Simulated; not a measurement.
# HfPd (Pm-3m): a series of runs, part 2 of 2

### 3 Relaxation of cell and atoms, PBEsol

The input, input.yaml:

```yaml
crystal:
  lattice:
    - [3.30558441, 0.0, 0.0]
    - [0.0, 3.30558441, 0.0]
    - [0.0, 0.0, 3.30558441]
  atoms:
    - { symbol: Hf, position: [0.0, 0.0, 0.0] }
    - { symbol: Pd, position: [0.5, 0.5, 0.5] }
hamiltonian:
  xc: pbesol
  pseudopotentials: { kind: paw }
kpoints:
  mp_grid: { grid: [8, 8, 8] }
scf:
  occupations: { method: fermi_dirac, width: 0.05 }
output:
  forces: true
  stress: true
relax:
  f_tol: 0.01
  max_steps: 40
  cell: { stress_tol: 0.05 }
```

Potentials or basis: built-in PAW.

On the command line:

```
$ dft run input.yaml --threads 2 --pin off --max-ram 5632MiB --backend cpu --events-out ev --progress --plain --runs-dir out
```

Run time: 2.2 s. Hardware: 2 threads of AMD EPYC 9R45 (Zen 5), shared host; peak memory 0.41 GiB.

It converged, with:

```yaml
Free_energy: -22505.9204 eV
Relaxed_volume: 17.77 Å³/atom
Relaxed_cell: a = 3.288 Å, b = 3.288 Å, c = 3.288 Å, α = 90.00°, β = 90.00°, γ = 90.00°
Space_group_after_relaxing_to_0.05_Å: Pm-3m (No. 221)
Energy_gained_by_relaxing: 2.4 meV/atom
Ionic_steps: 4
Pressure_after_relaxing: 0.0 GPa
```

The path:
| step | energy change (eV) | largest force (eV/Å) | volume (Å³) |
| --- | --- | --- | --- |
| 1 | 0.0000 | 0.0000 | 36.12 |
| 2 | -0.0049 | 0.0000 | 35.58 |
| 3 | -0.0050 | 0.0000 | 35.54 |
| 4 | -0.0048 | 0.0000 | 35.54 |

Final structure:
```
CELL_PARAMETERS angstrom
3.28776 0.00000 0.00000
0.00000 3.28776 0.00000
0.00000 0.00000 3.28776
ATOMIC_POSITIONS crystal
Hf 0.00000 0.00000 0.00000
Pd 0.50000 0.50000 0.50000
```

Caveat: the plane-wave basis is chosen anew once the cell has moved, so the energies of steps on either side of that aren't comparable; the PAW data sets come from PBE, with cores solved anew for the run's functional, which leaves a small shift of forces and pressure. The run has no spin-orbit coupling, so splittings on Hf are missing.

### 4 Relaxation of cell and atoms, RPBE

Changes to input.yaml since step 3:

```diff
@@ -9,3 +9,3 @@
 hamiltonian:
-  xc: pbesol
+  xc: rpbe
   pseudopotentials: { kind: paw }
```

Potentials or basis: built-in PAW.

On the command line:

```
$ dft run input.yaml --threads 2 --pin off --max-ram 5632MiB --backend cpu --events-out ev --progress --plain --runs-dir out
```

The program printed:

```text
Warning: RAYON_NUM_THREADS=2 ignored (pool sized by the plan → 2); use --threads N
Engine: dft, x86_64-unknown-linux-gnu
Pseudopotentials: kind: paw
Pseudopotential: Hf, paw, valence charge 26, recommended cutoff 420 eV (normal), Hf.paw
Pseudopotential: Pd, paw, valence charge 18, recommended cutoff 420 eV (normal), Pd.paw
Functional definition: RPBE
  parameter kappa = 0.804
  parameter beta = 0.06672455060314922
  exchange = rpbe_x(kappa = kappa, mu = beta*pi^2/3)
  correlation = pbe_c(beta = beta)
Crystal: 2 atoms, lattice volume = 36.120 Å³
Basis set: ecut = 420 eV, 739 PW (Γ), exchange–correlation on 48×48×48 points (8 copies of the dense FFT grid, shifted against one another)
Bands: 27, of which v1, the nominal top of the filled ones, is band 22 counted from 1 (21 counted from 0)
Symmetry: 48 space group operations
Space group: Pm-3m (ITA 221), of the structure as read, at distance tolerance 3.3e-5 Å
k-points: 35 of 512
Non-local potential: Hf, projectors of the file, l = 0: 3, l = 1: 2, l = 2: 2, l = 3: 3
Non-local potential: Pd, projectors of the file, l = 0: 2, l = 1: 2, l = 2: 2, l = 3: 1
PAW form: soft (Blöchl's): semilocal exchange-correlation on the pseudo side does not see the compensation charge
PAW frozen core: Hf, regenerated for the run's functional, and the local potential with it (the file was generated under x = pbe(κ = 0.804, μ = 0.2195149727645171), c = pbe(β = 0.06672455060314922))
PAW frozen core: Pd, regenerated for the run's functional, and the local potential with it (the file was generated under x = pbe(κ = 0.804, μ = 0.2195149727645171), c = pbe(β = 0.06672455060314922))
PAW one-centre angular grid: Hf, 590 points (default); XC on 64 Gauss nodes
PAW one-centre angular grid: Pd, 590 points (default); XC on 64 Gauss nodes
Initial density: superposition of atomic densities (neutral atoms: chi_scale 0, normalization atom), corrected by the library's trained network
Initial wavefunctions: pseudopotential atomic-orbital guess
Functional: x = rpbe, c = pbe(β = 0.06672455060314922)
SCF iter   1: F=—  HF=-22715.529478 eV  |F-HF|=—  |Δ(HF+E_count)|=         —  Δρ=6.06e-3  dr2=2.11e-2  ethr=1.77e-3  ⟨swp⟩=5.7  Hψ=3699  notcnv=0
preconditioner: auto → Kerker (q_TF=auto, 2.820 Å⁻¹)  [metal: Δε(μ)=0.113 eV  Ē_g=15.165 eV  σ=0.050 eV  W_gap=0.46  n_scr=18 (ndim 8)  ℏωp=36.0 eV  f_vac=0.000  D(μ)=1.23/eV (n_scr^D=6)]
[... 80 lines left out ...]
Internal energy: -22715.554706 eV  (E = F + TS)
E sigma→0 (E₀):  -22715.560151 eV
Entropy (-TS):   -0.010890 eV (-5.445 meV/atom)
Fermi energy:    20.027279 eV
--- Per-component energies (eV) ---
  E_band       = -127.490954
  E_kinetic    = 934.664891
  E_local      = -6870.399419  (includes V_loc(G=0)·N_el)
  E_nonlocal   = -1032.127177
  E_hartree    = 3110.468219
  E_xc         = -469.409515
  E_vxc        = -477.593826  (∫ρ·V_xc dr)
  E_paw        = -10696.100018  (= ΣΔE_a)
  E_vpaw       = 1097.027856  (= ΣTr[D̂ρ^β])
  E_aug_tail   = 0.000226  (compensation charges beyond the density's cutoff)
  E_ewald      = -7692.357096
  E_core_change = -0.294818  (= ΣΔE_core)
  E_smearing   = -0.010890  (= −TS)
  E_closure    = 0.000000  (closes the sum)
  Σ components = -22715.565596   (vs F -22715.565596, Δ=0.00e0)
--- Forces (eV/Å), atoms counted from 1 ---
  atom   1  Hf    -0.00000000     0.00000000    -0.00000000
  atom   2  Pd    -0.00000000     0.00000000     0.00000000
  max |Σ_I F_I| component: 3.58e-29 eV/Å
--- Stress (GPa, compression-positive) ---
       -0.016572      -0.000000      -0.000000
       -0.000000      -0.016572      -0.000000
       -0.000000      -0.000000      -0.016572
  P = ⅓ Tr σ = -0.0166 GPa (-0.166 kbar)
--- Relaxed structure (5 steps of the walk, 4 accepted, 1 SCFs on fresh bases) ---
  F+E_penalty+E_count = -22715.56559562 eV   max|allowed force component| = 1.578e-29 eV/Å   (the final SCF, on the basis selected at the relaxed cell)
  cell:  # Å, volume = 37.8714 Å³
    - [3.3581790893080883, 2.547844822262281e-34, 1.9459917146412697e-34]
    - [-6.439828251544818e-34, 3.3581790893080883, 6.419766481290786e-35]
    - [1.9459917146412697e-34, 6.419766481290786e-35, 3.3581790893080883]
  atoms:
    - { symbol: Hf, position: [-4.857399755137961e-47, -2.2079089796081647e-47, 4.415817959216329e-48] }
    - { symbol: Pd, position: [0.5, 0.5, 0.5] }
```

It took 2.5 s on 2 threads of AMD EPYC 9R45 (Zen 5), shared host; peak memory 0.39 GiB.

What came out:

| Item | Value |
| --- | --- |
| Free energy | -22715.5656 eV |
| Relaxed volume | 18.94 Å³/atom |
| Relaxed cell | a = 3.358 Å, b = 3.358 Å, c = 3.358 Å, α = 90.00°, β = 90.00°, γ = 90.00° |
| Space group after relaxing (to 0.05 Å) | Pm-3m (No. 221) |
| Energy gained by relaxing | 19.4 meV/atom |
| Ionic steps | 5 |
| Pressure after relaxing | 0.0 GPa |

The path:
```
step  energy change (eV)  largest force (eV/Å)  volume (Å³)
   1              0.0000                0.0000        36.12
   2             -0.0371                0.0000        38.16
   3             -0.0382                0.0000        37.89
   4             -0.0382                0.0000        37.87
   5             -0.0388                0.0000        37.87
```

Final structure:
```
Hf Pd
1.0
     3.35818    0.00000    0.00000
     0.00000    3.35818    0.00000
     0.00000    0.00000    3.35818
Hf Pd
1 1
Direct
  0.00000 0.00000 0.00000
  0.50000 0.50000 0.50000
```

Caveat: the plane-wave basis is chosen anew once the cell has moved, so the energies of steps on either side of that aren't comparable; the PAW data sets come from PBE, with cores solved anew for the run's functional, which leaves a small shift of forces and pressure. The run has no spin-orbit coupling, so splittings on Hf are missing.

### 5 Overview

```tsv
level	pressure (GPa)	relaxed volume (Å³/atom)
LDA	0.0	17.27
PBEsol	0.0	17.77
RPBE	0.0	18.94
```

Alike in all rows: task relaxation of cell and atoms; potentials or basis built-in PAW; no spin polarisation; cell relaxed; k mesh 8 × 8 × 8; cutoff (eV) 420; smearing fermi-dirac 0.05 eV.

Caveats: the plane-wave basis is chosen anew once the cell has moved, so the energies of steps on either side of that aren't comparable; the PAW data sets come from PBE, with cores solved anew for the run's functional, which leaves a small shift of forces and pressure.

Absolute energies hang on the potentials; compare differences alone.
